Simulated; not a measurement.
**Lattice vibrations of HfH₂ at Γ**

Method: DFT PBE, scalar-relativistic, plane waves, PAW. Cutoff 420 eV, 18×18×18 k-points (Γ-centred), Fermi-Dirac smearing of 0.15 eV. No spin polarisation. Phonons by linear response, acoustic sum rule imposed.

Equilibrium structure at this level:
```
CELL_PARAMETERS angstrom
-1.74059 1.74059 2.17070
1.74059 -1.74059 2.17070
1.74059 1.74059 -2.17070
ATOMIC_POSITIONS crystal
Hf 0.00000 0.00000 0.00000
H 0.75000 0.25000 0.50000
H 0.25000 0.75000 0.50000
```

It was relaxed at this level from a cell as deposited in COD. In a metal, frequencies depend on the k mesh and the smearing, soft modes most. Spin–orbit coupling is left out, which matters for heavy elements.

Optical modes at Γ:
| frequency (THz) | degeneracy |
| --- | --- |
| 30.74 | 2 |
| 33.16 | 1 |
| 36.38 | 2 |
| 40.20 | 1 |

All 6 optical modes at Γ are real: no displacement of atoms at fixed cell lowers the energy to second order. Strains and modes at other wave vectors aren't tested by this run.

Run time: the PBE phonon run behind this took 2.9 min of wall time on one thread of Intel Xeon Platinum 8259CL (Skylake/Cascade Lake), with a peak memory of 1.5 GiB. The host was shared, so the time is rough. The program was a development build.
